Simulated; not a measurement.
## What moves the field gradients of YB12?

Cell of run 1: an entry of the Crystallography Open Database (COD), atoms as given.

Space group Fm-3m (No. 225); a = 7.5000 Å.

| site | Wyckoff | site symmetry | x | y | z |
| --- | --- | --- | --- | --- | --- |
| Y | 4a | m-3m | 0.0000 | 0.0000 | 0.0000 |
| B | 48i | m.m2 | 0.5000 | 0.6706 | 0.6706 |

One atom of each set is listed; the run and its k-mesh use a cell of 13 atoms with edges of 5.30, 5.30, 5.30 Å.

Relaxed positions (PBE, cell held):

Y (0.0000, 0.0000, 0.0000)
B (0.5000, 0.6689, 0.6689)

All runs are DFT with the program (plane waves and PAW, scalar-relativistic unless spin–orbit coupling is named, Γ-centred meshes, Fermi–Dirac smearing where given) in this cell.

Run 1: PBE, atoms as given; 420 eV, 8×8×8 k-points, smearing 0.05 eV.
Run 2: PBE, atoms relaxed; 420 eV, 8×8×8 k-points, smearing 0.05 eV.
Run 3: r2SCAN, at the relaxed atoms; 500 eV, 8×8×8 k-points, smearing 0.05 eV.

| run | B V_zz (η) |
| --- | --- |
| 1 | -1.20 (0.93) |
| 2 | 1.12 (0.90) |
| 3 | ? |

V_zz in 10²¹ V/m²; 1 of the 2 sets of like atoms are followed.

Problem. Estimate the row of run 3.

Solution. B: 1.12 (0.91). It lies nearest to run 2, from whose tensors on these sites it differs by 0.01 at most (largest principal value of the difference). Taken one at a time, the positions of the atoms (as given or relaxed) move the tensors on these sites by up to 0.14 (largest principal value of the change, on B), the functional (r2SCAN with its higher cutoff) by 0.01. On some sites the largest principal value moves to another axis from run to run, and the sign of V_zz can flip with it. On B η is near 1, so the change of sign is little more than a relabelling of axes.

In runs 1, 2, 3 there is no gap above 0.1 eV, so the gradients can move by 10 % or more with the k-mesh. In run 1 the atoms aren't at the calculated equilibrium (largest force 0.77 eV/Å).

Run times: 3 timed runs behind this (inputs of 13 atoms) needed 16 to 41 s of wall time each, on one thread of Arm Neoverse N1. Launch command: `dft run input.yaml --threads 1 --pin off --max-ram 2560MiB --backend cpu --events-out ev --progress --plain --runs-dir out`. The hosts were shared with other jobs. The program was a development build.
